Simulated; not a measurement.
LaP:

```
La P
1.0
     0.00000    3.01250    3.01250
     3.01250    0.00000    3.01250
     3.01250    3.01250    0.00000
La P
1 1
Direct
  0.00000 0.00000 0.00000
  0.50000 0.50000 0.50000
```

Base run:

```yaml
Program: an electronic-structure code
Functional: PBEsol
Potentials_or_basis: all-electron PAW datasets made for the crystal
Cutoff: 260 eV
Density_cutoff: 1040 eV
k_mesh: 6 × 6 × 6
Occupations: fermi-dirac, width 0.05 eV
Spin: no spin polarisation
```

Its results: band gap on the k mesh none (metal or under the smearing width).

Task: The run is repeated on the same cell with these changes: functional from PBEsol to HSE06; cutoff from 260 eV to 290 eV; density cutoff from 1040 eV to 1160 eV. What comes out?

Result: Band gap on the k mesh 0.08 eV, indirect (least direct gap 0.44 eV).

HSE06 gives the wider gap, since exact exchange removes part of the self-interaction.

Caveats: the k mesh is thin for a metal, which can move the energy by tens of meV per atom (some runs); the program warned that the printed levels may be off, so bands, gaps and densities of states are rough (some runs); spin-orbit coupling is left out, which moves the levels of the heavy elements (some runs).

A k mesh can miss the band edges.

Not every run made on this cell is shown here.

Wall-clock times with 2 atoms in the input: PBEsol single point, 2 s; HSE06 single point, 2 min. They ran on 2 threads of Arm Neoverse V1. The times give a sense of scale, and aren't a controlled comparison. The hosts were shared, so the times are rough. The program was a development build.
